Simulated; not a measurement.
Candidate structures of Ge

Computed with an electronic-structure code, DFT, r2SCAN, all-electron LAPW, scalar-relativistic.

Each cell is taken as listed (from a database or a relaxation; residual pressures are under 0.6 GPa and forces under 0.08 eV/Å), on meshes of about 0.2 Å⁻¹ spacing; energies are extrapolated to zero smearing, with no zero-point or thermal terms. Other structures, the observed one among them, may be missing from this set and lie lower. No run is spin-polarised.

(1) Order the structures by energy per atom, lowest first, and give the differences.
A.
Space group Fd-3m:1 (No. 227). a = 5.675 Å, b = 5.675 Å, c = 5.675 Å, α = 90.00°, β = 90.00°, γ = 90.00°
```tsv
atom	site	symmetry	x	y	z
Ge	8b	-43m	0.0000	0.0000	0.5000
```
(MP-relaxed cell mp-32; 11×11×11 mesh on the primitive cell, smearing 0.05 eV, P = 0.1 GPa)
B.
Space group I4_1/amd:1 (No. 141). a = 5.149 Å, b = 5.149 Å, c = 2.795 Å, α = 90.00°, β = 90.00°, γ = 90.00°
```json
{"atom": "Ge", "site": "4b", "symmetry": "-4m2", "x": "0.0000", "y": "0.5000", "z": "0.7500"}
```
(MP-relaxed cell mp-78; 16×16×16 mesh on the primitive cell, smearing 0.05 eV, P = 0.5 GPa)

Answers

(1) A (0 meV/atom), B (363 meV/atom).

Of two timed runs behind this (inputs of 2 atoms), the shorter needed 26 s of wall time and the longer 87 s, on one thread (processor not recorded). Launch command of the longer: `dft run input.yaml --threads 1 --pin off --max-ram 2048MiB --backend cpu --events-out ev --progress --plain --runs-dir out`. The program was a development build.
